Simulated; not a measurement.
The system is HfTe3.

```
CELL_PARAMETERS angstrom
5.94675 0.00000 0.00000
0.00000 3.98451 0.00000
-1.41911 0.00000 10.32160
ATOMIC_POSITIONS crystal
Hf 0.71275 0.25000 0.84097
Hf 0.28725 0.75000 0.15903
Te 0.09764 0.25000 0.32667
Te 0.90236 0.75000 0.67333
Te 0.23738 0.25000 0.95047
Te 0.76262 0.75000 0.04953
Te 0.56135 0.25000 0.32003
Te 0.43865 0.75000 0.67997
```

The cell is a database's computed one.

* Program: an electronic-structure code
* Task: relaxation of cell and atoms
* Functional: PBEsol
* Potentials or basis: built-in PAW
* Cutoff: 420 eV (not typed: the program's choice for these potentials)
* k mesh: 5 × 7 × 3
* Occupations: fermi-dirac, width 0.05 eV
* Spin: no spin polarisation

At the start: volume 30.57 Å³/atom.

**Question.** Where does the relaxation end?

**Answer.** It ends after 9 steps and the volume is 27.99 Å³/atom (-8.4 %); space group P2_1/m (No. 11, to 0.05 Å).

The path:
```csv
step,energy change (eV),largest force (eV/Å),volume (Å³)
1,0.0000,0.2695,244.57
2,-0.0761,0.3661,221.88
3,-0.1602,0.2117,221.04
4,-0.1741,0.0633,227.52
5,-0.1786,0.1134,224.98
6,-0.1820,0.0263,224.08
7,-0.1821,0.0173,223.95
8,-0.1822,0.0033,223.91
9,-0.1784,0.0032,223.91
```

Final structure:
```yaml
crystal:
  lattice:
    - [5.85767, 0.00000, 0.00805]
    - [0.00000, 3.85456, 0.00000]
    - [-1.38387, 0.00000, 9.91497]
  atoms:
    - { symbol: Hf, position: [0.71053, 0.25000, 0.83203] }
    - { symbol: Hf, position: [0.28947, 0.75000, 0.16797] }
    - { symbol: Te, position: [0.08794, 0.25000, 0.33723] }
    - { symbol: Te, position: [0.91206, 0.75000, 0.66277] }
    - { symbol: Te, position: [0.23685, 0.25000, 0.94525] }
    - { symbol: Te, position: [0.76315, 0.75000, 0.05475] }
    - { symbol: Te, position: [0.57227, 0.25000, 0.33281] }
    - { symbol: Te, position: [0.42773, 0.75000, 0.66719] }
```

Caveat: the plane-wave basis is chosen anew once the cell has moved, so the energies of steps on either side of that aren't comparable; this functional lacks dispersion, which binds the layers, so the pressure and a relaxed spacing across them are unreliable; the PAW data sets come from PBE, with cores solved anew for the run's functional, which leaves a small shift of forces and pressure.

Run time: the PBEsol cell relaxation behind this (8 atoms in its input) took 1.7 min (wall time) on 4 threads of Arm Neoverse V2, with a peak memory of 1.1 GiB. The command was `dft run input.yaml --threads 4 --pin off --max-ram 11264MiB --backend cpu --events-out ev --progress --plain --runs-dir out`. The host was shared, so the time is rough. The program was a development build.
